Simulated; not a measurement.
Runs of the program on BaZnAsF. The structure is tetragonal, space group P4/nmm (No. 129). Conventional cell: a = 4.299 Å, b = 4.299 Å, c = 9.622 Å, α = 90.00°, β = 90.00°, γ = 90.00°. Around Ba (site symmetry 4mm) lie 4 F at 2.67 Å. Around As (site symmetry 4mm) lie 4 Zn at 2.63 Å. Around Zn (site symmetry -4m2) lie 4 As at 2.63 Å. F (site symmetry -4m2) has 4 Ba at 2.67 Å and 4 F at 3.04 Å as nearest neighbours. The cell is a database's computed one.

| level | gap on the mesh (eV) | pressure (GPa) | relaxed volume (Å³/atom) |
| --- | --- | --- | --- |
| PBEsol+D3(BJ) | 0.20 | 0.0 | 19.85 |
| PBEsol+D3(BJ)-ATM | 0.20 | 0.0 | 19.94 |
| PBEsol | 0.22 | 0.0 | (a) |
| PBEsol+D4 | 0.22 | 0.0 | 20.28 |

Alike in all rows: task relaxation of cell and atoms; potentials or basis built-in PAW; no spin polarisation; cell relaxed; k mesh 6 × 6 × 3; cutoff (eV) 420; smearing fermi-dirac 0.05 eV.

Question: Fill in the values left out.

Answer: (a) 20.67.

Caveats: odd divisions of the mesh miss points on the zone boundary, where band edges often lie, so the gap on the mesh can be too wide; the plane-wave basis is chosen anew once the cell has moved, so the energies of steps on either side of that aren't comparable; spin-orbit coupling is left out, which moves the levels of the heavy elements; the PAW data sets come from PBE, with cores solved anew for the run's functional, which leaves a small shift of forces and pressure.

A k mesh can miss the band edges, and the runs leave out spin-orbit coupling on As, Ba.

Cost: 4 timed runs behind this (inputs of 8 atoms) needed 42 to 46 s of wall time each, on 4 threads of Arm Neoverse V1. Of these: PBEsol+D3(BJ) cell relaxation, 42 s; PBEsol+D4 cell relaxation, 44 s; PBEsol cell relaxation, 46 s. Launch command: `dft run input.yaml --threads 4 --pin off --max-ram 11264MiB --backend cpu --events-out ev --progress --plain --runs-dir out`. The times give a sense of scale, and aren't a controlled comparison. The hosts were shared, and the program was a development build.
